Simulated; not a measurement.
# PtSeS: further runs on a relaxed guess

Aim: for this structure of PtSeS, fit an equation of state.

Method: DFT PBE, scalar-relativistic, plane waves, PAW.

### 1 The system as given

The structure is trigonal, space group P3m1 (No. 156). The conventional cell has a = 3.664 Å, b = 3.664 Å, c = 6.292 Å, α = 90.00°, β = 90.00°, γ = 120.00°. Pt (site symmetry 3m) is surrounded by 3 S at 2.43 Å and 3 Se at 2.50 Å. Se (site symmetry 3m) has 3 Pt at 2.50 Å as nearest neighbours. Around S (site symmetry 3m) lie 3 Pt at 2.43 Å.

Structure file:

```cif
data_structure
_symmetry_space_group_name_H-M 'P3m1'
_symmetry_Int_Tables_number 156
_cell_length_a 3.6644
_cell_length_b 3.6644
_cell_length_c 6.2917
_cell_angle_alpha 90.000
_cell_angle_beta 90.000
_cell_angle_gamma 120.000
_cell_volume 73.17
loop_
_atom_site_label
_atom_site_type_symbol
_atom_site_symmetry_multiplicity
_atom_site_Wyckoff_symbol
_atom_site_fract_x
_atom_site_fract_y
_atom_site_fract_z
_atom_site_occupancy
Pt1 Pt 1 b 0.33333 0.66667 0.00691 1
Se1 Se 1 a 0.00000 0.00000 0.79491 1
S1 S 1 c 0.66667 0.33333 0.19817 1
```

At a tolerance of 0.02 Å it has space group P3m1 (No. 156); it has 24.39 Å³/atom, an uncorrected energy of -0.37 eV/atom over the elements and, on its mesh, gap 1.09 eV.

### 2 The cell scaled to 0.97 of its volume

The input, input.yaml:

```yaml
crystal:
  lattice:
    - [3.627381185, 2.9e-09, 0.0]
    - [-1.813690595, 3.141404254, 0.0]
    - [0.0, 0.0, 6.2281826169]
  atoms:
    - { symbol: Pt, position: [0.3333333333, 0.6666666667, 0.0069141511] }
    - { symbol: Se, position: [0.0, 0.0, 0.7949119295] }
    - { symbol: S, position: [0.6666666667, 0.3333333333, 0.1981739094] }
basis:
  ecutwfc: 420
kpoints:
  mp_grid: { grid: [12, 12, 4] }
hamiltonian:
  xc: pbe
scf:
  occupations: { method: gaussian, width: 0.02 }
output:
  forces: true
  stress: true
  eigenvalues: true
relax:
  adjacent_minimum: "off"
  f_tol: 0.01
  max_steps: 30
  cell: { stress_tol: 0.1, fix: [volume] }
```

Started as:

```console
$ dft run input.yaml --threads 1 --pin off --max-ram 2560MiB --backend cpu --events-out ev --progress --plain --runs-dir out
```

Log (excerpt; [...] marks lines left out):

```text
Warning: RAYON_NUM_THREADS=1 ignored (pool sized by the plan → 1); use --threads N
[...]
Pseudopotentials: kind: paw
Pseudopotential: Pt, paw, valence charge 18, recommended cutoff 420 eV (normal), Pt.paw
Pseudopotential: Se, paw, valence charge 16, recommended cutoff 420 eV (normal), Se.paw
Pseudopotential: S, paw, valence charge 6, recommended cutoff 420 eV (normal), S.paw
Functional definition: PBE
[...]
Crystal: 3 atoms, lattice volume = 70.971 Å³
Basis set: ecut = 420 eV, 1353 PW (Γ), exchange–correlation on 50×50×90 points (8 copies of the dense FFT grid, shifted against one another)
Bands: 24, of which v1, the nominal top of the filled ones, is band 20 counted from 1 (19 counted from 0)
Symmetry: 6 space group operations
[...]
  P = ⅓ Tr σ = 0.0748 GPa (0.748 kbar)
--- Band table (eV; the first three rows and the last of 69) ---
[... band rows left out ...]
[...]
--- Relaxed structure (5 steps of the walk, 5 accepted, 1 SCFs on fresh bases) ---
  F+E_penalty+E_count = -18895.27108840 eV   max|allowed force component| = 9.970e-4 eV/Å   (the final SCF, on the basis selected at the relaxed cell)
  cell:  # Å, volume = 70.9706 Å³
    - [3.66468695908402, 2.9231324688085394e-9, 6.832922654869321e-19]
    - [-1.832343482073517, 3.173712002022738, 6.832922635989107e-19]
    - [1.1732070017526738e-18, 2.032054134831196e-18, 6.102024747236797]
  atoms:
    - { symbol: Pt, position: [0.3333333333333333, 0.6666666666666666, 0.007132408652611924] }
    - { symbol: Se, position: [4.01749438232349e-19, 4.017494378623201e-19, 0.7885892937761685] }
    - { symbol: S, position: [0.6666666666666665, 0.3333333333333333, 0.2042782875712195] }
```

Wall time 32 s (1 thread of Intel Xeon 6975P-C (Granite Rapids), shared host); peak memory 0.48 GiB.

Relaxation path:

```csv
step,energy from step 1 (eV/cell),largest force component (eV/Å),pressure (GPa),volume (Å³)
1,0.0000,0.4424,3.21,70.97
2,-0.0167,0.2487,-0.50,70.97
3,-0.0207,0.0491,0.08,70.97
4,-0.0208,0.0101,0.10,70.97
5,-0.0208,0.0009,0.08,70.97
6,-0.0208,0.0010,0.07,70.97
```

Step 1 is the start. Step 6 repeats the geometry before it on a plane-wave basis chosen anew for that cell, so its energy need not be comparable with the rows above.

|  | before | after | change |
| --- | --- | --- | --- |
| a (Å) | 3.627 | 3.665 | +1.0 % |
| b (Å) | 3.627 | 3.665 | +1.0 % |
| c (Å) | 6.228 | 6.102 | -2.0 % |
| volume (Å³/atom) | 23.66 | 23.66 | 0.0 % |
| shortest distance (Å) | 2.409 | 2.434 | +1.0 % |
| space group (0.01 Å) | P3m1 | P3m1 | same |

The run keeps the 6 symmetry operations of the start, so it could not have lowered the symmetry.

### 3 The same system, input altered

input.yaml: that of step 2 with these lines changed.

```diff
@@ -17,6 +17,7 @@
   occupations: { method: gaussian, width: 0.02 }
+  max_iter: 2
 output:
   forces: true
+  eigenvalues: true
   stress: true
-  eigenvalues: true
 relax:
```

Started as:

```console
$ dft run input.yaml --threads 1 --pin off --max-ram 2560MiB --backend cpu --events-out ev --progress --plain --runs-dir out
```

Log:

```text
Warning: RAYON_NUM_THREADS=1 ignored (pool sized by the plan → 1); use --threads N
The last accepted step is kept in <dir> (removed where the run ends without a failure and the disk answers)
Engine: dft, x86_64-unknown-linux-gnu
Pseudopotentials: kind: paw
Pseudopotential: Pt, paw, valence charge 18, recommended cutoff 420 eV (normal), Pt.paw
Pseudopotential: Se, paw, valence charge 16, recommended cutoff 420 eV (normal), Se.paw
Pseudopotential: S, paw, valence charge 6, recommended cutoff 420 eV (normal), S.paw
Functional definition: PBE
  parameter kappa = 0.804
  parameter beta = 0.06672455060314922
  exchange = pbe_x(kappa = kappa, mu = beta*pi^2/3)
  correlation = pbe_c(beta = beta)
Crystal: 3 atoms, lattice volume = 70.971 Å³
Basis set: ecut = 420 eV, 1353 PW (Γ), exchange–correlation on 50×50×90 points (8 copies of the dense FFT grid, shifted against one another)
Bands: 24, of which v1, the nominal top of the filled ones, is band 20 counted from 1 (19 counted from 0)
Symmetry: 6 space group operations
Space group: P3m1 (ITA 156), of the structure as read, at distance tolerance 4.1e-5 Å
k-points: 69 of 576 (time reversal used)
Non-local potential: Pt, projectors of the file, l = 0: 3, l = 1: 2, l = 2: 2, l = 3: 1
Non-local potential: Se, projectors of the file, l = 0: 2, l = 1: 2, l = 2: 3, l = 3: 1
Non-local potential: S, projectors of the file, l = 0: 2, l = 1: 2, l = 2: 2
PAW form: soft (Blöchl's): semilocal exchange-correlation on the pseudo side does not see the compensation charge
PAW one-centre angular grid: Pt, 590 points (default); XC on 64 Gauss nodes
PAW one-centre angular grid: Se, 590 points (default); XC on 64 Gauss nodes
PAW one-centre angular grid: S, 110 points (default); XC on 64 Gauss nodes
Initial density: superposition of atomic densities (neutral atoms: chi_scale 0, normalization atom), corrected by the library's trained network
Initial wavefunctions: pseudopotential atomic-orbital guess
Functional: x = pbe(κ = 0.804, μ = 0.2195149727645171), c = pbe(β = 0.06672455060314922)
SCF iter   1: F=—  HF=-18895.251868 eV  |F-HF|=—  |Δ(HF+E_count)|=         —  Δρ=2.73e-3  dr2=1.40e-2  ethr=1.77e-3  ⟨swp⟩=4.5  Hψ=16875  notcnv=0
preconditioner: auto → Resta (q_TF=auto, 2.480 Å⁻¹)  ε∞=5.9  [insulator: Δε(μ)=1.143 eV  Ē_g=9.299 eV  σ=0.020 eV  W_gap=1.00  n_scr=22 (ndim 8)  ℏωp=20.7 eV  f_vac=0.198  D(μ)=0.00/eV (n_scr^D=0)  ε∞_Penn≈5.9]
SCF iter   2: F=—  HF=-18895.250312 eV  |F-HF|=—  |Δ(HF+E_count)|=   1.56e-3  Δρ=1.40e-3  dr2=1.61e-3  ethr=3.49e-5  ⟨swp⟩=3.6  Hψ=8921  notcnv=0
Error: did not converge after 2 iterations: dr2 = 1.61e-3 (threshold 1.00e-7), under the density mixer `msr1`, which `scf.mixing.algorithm: auto` chose by the deck's other keys (type `scf.mixing.algorithm: msr1` to keep it); raise `scf.max_iter`, which need not help a stalled SCF, or adjust the mixing (`scf.mixing`) or, under a smearing, its width (`scf.occupations.width`, in either direction: another width is another result); this SCF holds its density and magnetisation to the symmetry operations that it keeps, and cannot end on a state that breaks one of them: if the state sought breaks one, re-run with `crystal.symmetry.detect: false`, without `crystal.symmetry.time_reversal: true`, on a non-collinear deck whose state breaks time reversal, with `crystal.symmetry.time_reversal: false` beside it (there exact exchange or a DFT+U term alone can polarise the run; a magnetic state wants starting moments), where the deck allows it (that run may end on another state, and need not converge either); this run sums exchange and correlation on more points than the dense box has (`basis.xc_grid`), where a deck that converges on the dense box may not converge: try another level (where the key is left out runs that use forces, runs that use the stress, dielectric runs by a finite field, finite-displacement phonons, runs of phonons.displacement_patterns under a GGA or a meta-GGA, phonons by method: dfpt, dielectric runs by the response, runs on support functions, runs on PAW files under a meta-GGA or a hybrid on one, runs at kind: all_electron or under a hybrid on a GGA, runs under a text's formulas of a gradient, and runs on PAW files that evaluate rPW86 or Becke's exchange or LYP's correlation can take a finer level, which can go by the root key accuracy; a number is taken as typed), or, where it is served, `1`, the dense box, on which forces and the stress change with where the atoms sit on the grid; a lower level also moves a field's Born charges, by the response (dielectric, § Limitations, in the input reference) or by a finite field; under a meta-GGA, try another mixer (`scf.mixing.algorithm: anderson` or `broyden`); mind that the stability of the state on which such a run converges can go unchecked at the default of `scf.lower_state_search`; see `basis.xc_grid`, Limitations — the other mixer that `auto` picks from is left to try (`scf.mixing.algorithm: broyden`); it can need more iterations, either can converge an SCF that the other leaves open, and the two can end on different states; the input reference at `scf.mixing.algorithm` says more, and from which start to try it
```

Run time: 3.5 s. Hardware: 1 thread of Intel Xeon 6975P-C (Granite Rapids), shared host; peak memory 0.44 GiB.

Residual by cycle in both runs. The quantity is the density residual dr2, in eV.

| cycle | this run | step 2 |
| --- | --- | --- |
| 1 | 0.014 | 0.0136 |
| 2 | 0.00161 | 0.00173 |
| 3 | - | 4.2e-4 |
| 4 | - | 2.8e-5 |
| 5 | - | 7.4e-6 |
| 6 | - | 2.2e-6 |
| 7 | - | 2.4e-7 |
| 8 | - | 1.6e-8 |

### 4 Reading the log

After 2 cycles the loop was ended unconverged. The density residual dr2 fell from 0.014 to 0.00161 eV (threshold 1.0e-7) and was still falling. Its numbers are not properties of the system.

The suspect setting: scf.max_iter is 2. The limit on iterations ended the loop before it was done.

Remedy: delete scf.max_iter (the default then holds).

### 5 Volume × 1.03

input.yaml: that of step 2 with these lines changed.

```diff
@@ -2,5 +2,5 @@
   lattice:
-    - [3.627381185, 2.9e-09, 0.0]
-    - [-1.813690595, 3.141404254, 0.0]
-    - [0.0, 0.0, 6.2281826169]
+    - [3.7006813618, 2.9e-09, 0.0]
+    - [-1.8503406834, 3.2048840692, 0.0]
+    - [0.0, 0.0, 6.3540383964]
   atoms:
```

Started as:

```console
$ dft run input.yaml --threads 1 --pin off --max-ram 2560MiB --backend cpu --events-out ev --progress --plain --runs-dir out
```

Log (excerpt; [...] marks lines left out):

```text
Warning: RAYON_NUM_THREADS=1 ignored (pool sized by the plan → 1); use --threads N
[...]
Pseudopotentials: kind: paw
Pseudopotential: Pt, paw, valence charge 18, recommended cutoff 420 eV (normal), Pt.paw
Pseudopotential: Se, paw, valence charge 16, recommended cutoff 420 eV (normal), Se.paw
Pseudopotential: S, paw, valence charge 6, recommended cutoff 420 eV (normal), S.paw
Functional definition: PBE
[...]
Crystal: 3 atoms, lattice volume = 75.361 Å³
[...]
  cell:  # Å, volume = 75.3605 Å³
    - [3.6650581271012244, 2.8655236913177847e-9, 1.9967696044348103e-18]
    - [-1.8325290660322284, 3.1740334429835144, -1.996769604434811e-18]
    - [3.428436414979645e-18, -1.9794086835139867e-18, 6.478157265007744]
  atoms:
    - { symbol: Pt, position: [0.33333333333333326, 0.6666666666666664, 0.006650628556969111] }
    - { symbol: Se, position: [3.7428641621217524e-19, -3.7428641621216985e-19, 0.8008023588097621] }
    - { symbol: S, position: [0.6666666666666665, 0.3333333333333332, 0.19254700263326865] }
```

Run time: 29 s. Hardware: 1 thread of Intel Xeon 6975P-C (Granite Rapids), shared host; peak memory 0.49 GiB.

The steps of the relaxation:

```csv
step,E - E(step 1) (eV/cell),largest force component (eV/Å),pressure (GPa),volume (Å³)
1,0.0000,0.3848,-2.70,75.36
2,-0.0112,0.3526,0.86,75.36
3,-0.0185,0.0313,-0.25,75.36
4,-0.0187,0.0092,-0.11,75.36
5,-0.0187,0.0091,-0.11,75.36
```

Step 1 is the start. Step 5 repeats the geometry before it on a plane-wave basis chosen anew for that cell, so its energy need not be comparable with the rows above.

|  | before | after | change |
| --- | --- | --- | --- |
| a (Å) | 3.701 | 3.665 | -1.0 % |
| b (Å) | 3.701 | 3.665 | -1.0 % |
| c (Å) | 6.354 | 6.478 | +2.0 % |
| volume (Å³/atom) | 25.12 | 25.12 | 0.0 % |
| shortest distance (Å) | 2.458 | 2.435 | -0.9 % |
| space group (0.01 Å) | P3m1 | P3m1 | same |

The run keeps the 6 symmetry operations of the start, so it could not have lowered the symmetry.

(Continued in part 2 of 4.)
